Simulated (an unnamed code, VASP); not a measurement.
Given: the input of a run of the unnamed code on GaAs.

Contents of input.yaml:

```yaml
crystal:
  lattice:
    - [-2.47805, 2.631704, 1.484833]
    - [2.47805, -2.631704, 1.484833]
    - [2.47805, 2.631704, -1.484833]
  atoms:
    - { symbol: As, position: [0.952416, 0.952416, 0.0] }
    - { symbol: Ga, position: [0.602063, 0.102063, 0.5] }
hamiltonian:
  xc: pbe
  pseudopotentials: { kind: paw }
kpoints:
  mp_grid: { grid: [10, 10, 10] }
scf:
  occupations: { method: fermi_dirac, width: 0.05 }
output:
  forces: true
  stress: true
  eigenvalues: true
```

Potentials or basis: unnamed-code PAW.

Command:

```sh
$ dft run input.yaml --threads 2 --pin off --max-ram 5120MiB --backend cpu --events-out ev --progress --plain --runs-dir out
```

Set up the same calculation for VASP 6.6.1. Potentials there: VASP PAW PBE potentials, release 64 (As, Ga_d).

As run (the cutoff follows the program's own potentials):

Contents of INCAR:

```
SYSTEM = GaAs
  PREC = Accurate
  ENCUT = 520
  EDIFF = 1E-7
  ISMEAR = -1
  SIGMA = 0.05
  LREAL = .FALSE.
  LASPH = .TRUE.
  NELM = 100
  ALGO = Normal
  ISIF = 2
  LWAVE = .FALSE.
  LCHARG = .FALSE.
  GGA = PE
  NBANDS = 16
```

File KPOINTS:

```
Automatic mesh
0
G
  10 10 10
  0 0 0
```

Contents of POSCAR:

```
GaAs
1.0
   -2.4780500000      2.6317040000      1.4848330000
    2.4780500000     -2.6317040000      1.4848330000
    2.4780500000      2.6317040000     -1.4848330000
As Ga
1 1
Direct
    0.9524160000      0.9524160000      0.0000000000
    0.6020630000      0.1020630000      0.5000000000
```

Potentials or basis: VASP PAW PBE potentials, release 64 (As, Ga_d).

The run is started by

```sh
$ cat potpaw_PBE.64/As/POTCAR potpaw_PBE.64/Ga_d/POTCAR > POTCAR
$ mpirun -np 1 vasp_std > vasp.out
```

Both were run:

|  | VASP | unnamed code | unnamed code less VASP |
| --- | --- | --- | --- |
| gap on the k mesh at the Fermi level (eV) | none | none | - |
| pressure (GPa) | 0.0 | -0.1 | -0.15 |
| largest component of the traceless stress (GPa) | 0.73 | 0.76 | +0.035 |
| rms of the force components (eV/Å) | 0.008 | 0.009 | +0.0013 |

Atom by atom the forces differ by 0.001 eV/Å (rms over components). A gap of «none» marks a metal or a gap that the smearing closes. The functional is the same, so the differences come from potentials, cutoffs and numerics. The two sets of potentials don't hold the same shells in valence.

Run times:

|  | unnamed code | VASP |
| --- | --- | --- |
| wall time | 5.3 s | not given |
| run on | 2 threads | 1 core |
| processor | Arm Neoverse V2 | Intel Xeon Platinum 8488C (Sapphire Rapids) |
| launch command | `dft run input.yaml --threads 2 --pin off --max-ram 5120MiB --backend cpu --events-out ev --progress --plain --runs-dir out` | `mpirun -np 1 vasp_std > vasp.out` |

Each run was timed once on a shared host, so it is rough. A time includes anything else that the run computed. The unnamed code was a development build.
